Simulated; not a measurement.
# EuZn2Sb2, explained

**What was measured.** From “Observation of paramagnetic spin-degeneracy lifting in EuZn2Sb2”, 2024, arxiv:2407.14481, for a bulk crystal of EuZn2Sb2: lattice constant a 4.4873 ± 0.0005 Å; lattice constant c 7.612 ± 0.001 Å.

The computed numbers are results of PBE, scalar-relativistic (collinear spin) in a plane-wave PAW code at 420 eV, 8×8×4 k-mesh, Gaussian smearing of 0.05 eV; PAW files: the program's generated set soft_2.

The chain of runs began from a structure of the Materials Project database, expanded in volume; all values here are this work's own. Such entries can be computed or ordered models and not known phases.

The relaxed structure (symmetry read at 0.01 Å). The structure is trigonal, space group P-3m1 (No. 164). The conventional cell has a = 4.557 Å, b = 4.557 Å, c = 7.448 Å, α = 90.00°, β = 90.00°, γ = 120.00°. Eu (site symmetry -3m) has 6 Sb at 3.28 Å and 6 Zn at 3.76 Å as nearest neighbours. Sb (site symmetry 3m) is surrounded by 4 Zn at 2.73 to 2.81 Å. Zn (site symmetry 3m) has 4 Sb at 2.73 to 2.81 Å as nearest neighbours. (Shells end 15 % past the nearest neighbour.)

Results at this level of theory:

| Quantity | Value |
| --- | --- |
| Volume | 26.79 Å³/atom |
| Band gap | zero (metallic) |
| Density of states at the Fermi level | about 0.1 states/(eV·atom) |
| Magnetic state | ferromagnetic |
| Site spin moments | Eu 6.83 μB |
| Spin moment of the cell | 6.96 μB |
| Bader charges | Eu 1.28; Sb -0.92; Zn 0.28 e |
| f electrons (orthogonalised atomic orbitals) | Eu 6.90 |
| Formation energy from the elements (0 K, uncorrected) | -0.49 eV/atom |
| Bulk modulus (Birch–Murnaghan) | 44 GPa |
| Pressure derivative B0′ | 4.6 |

Formal charges Eu²⁺, Sb³⁻, Zn²⁺ leave Eu²⁺ with an open 4f⁷ shell. The run still finds no gap: within 0.1 eV of the Fermi level the projected states are 67 % Eu 4f, 16 % Sb 5p.

What moment should the f shell carry?

Hund's first rule gives Eu²⁺ with 7 f electrons 7 unpaired spins, a spin moment of 7 μB; the run has 6.83 μB on Eu (atomic spheres) and 6.90 f electrons on orthogonalised orbitals. The moment is close to the ion's, so in this run the shell is localised and nearly fully polarised.

Bader charges against formal ones: Eu +1.28 (+2), Sb −0.92 (−3), Zn +0.28 (+2). The cations give up 31 % of the formal charge; Bader charges stay under formal ones because the anions' density reaches into the cations' basins, the more so the higher the formal charge and the softer the anion.

How stiff is it, in energy terms?

B0·V0 = 43.6 GPa × 26.80 Å³ = 7.30 eV/atom sets the scale: near the minimum ΔE ≈ ½ B0 V0 x², with x = V/V0 − 1, and a pressure of 0.4 GPa squeezes the volume by about 1 %. At the ends of the curve: x = −5.5 % predicts 11.2 meV/atom and the run gives 12.4; x = +10.0 % predicts 36.2 meV/atom and the run gives 30.4. The curve is steeper than the parabola on the compressed side and flatter on the expanded side: the bulk modulus rises with pressure.

**Against experiment.** A measured lattice constant a of EuZn2Sb2 is 4.4873 Å (“Observation of paramagnetic spin-degeneracy lifting in EuZn2Sb2”, 2024, arxiv:2407.14481); the calculated 4.557 Å misses it by +1.6 %. 2 values of this kind are on record (4.4852 to 4.4873 Å); this one was drawn at random, those with a stated uncertainty first. Against the measured lattice constant c of EuZn2Sb2, 7.612 Å (“Observation of paramagnetic spin-degeneracy lifting in EuZn2Sb2”, 2024, arxiv:2407.14481), the calculated 7.448 Å is off by -2.2 %. 2 values of this kind are on record (7.593 to 7.612 Å); this one was drawn at random, those with a stated uncertainty first. The calculation is for a static lattice, without zero-point motion or thermal expansion, which are too small to cover a miss of this size.

Without a U the 4f levels of Eu lie too near the Fermi level, so their share of the states there, and what hangs on it, is overstated. These numbers lack spin–orbit coupling. The run wasn't fully tested for a lower electronic state. Site moments are of spin, integrated over atomic spheres.

Timing: 8 of the runs behind this (inputs of 5 atoms) took 41 to 61 s of wall time each (median 45 s), on 4 threads of Arm Neoverse V2. Launch command: `dft run input.yaml --threads 4 --pin off --max-ram 7168MiB --backend cpu --events-out ev --progress --plain --runs-dir out`. The hosts were shared, so the times are rough. The program was a development build.
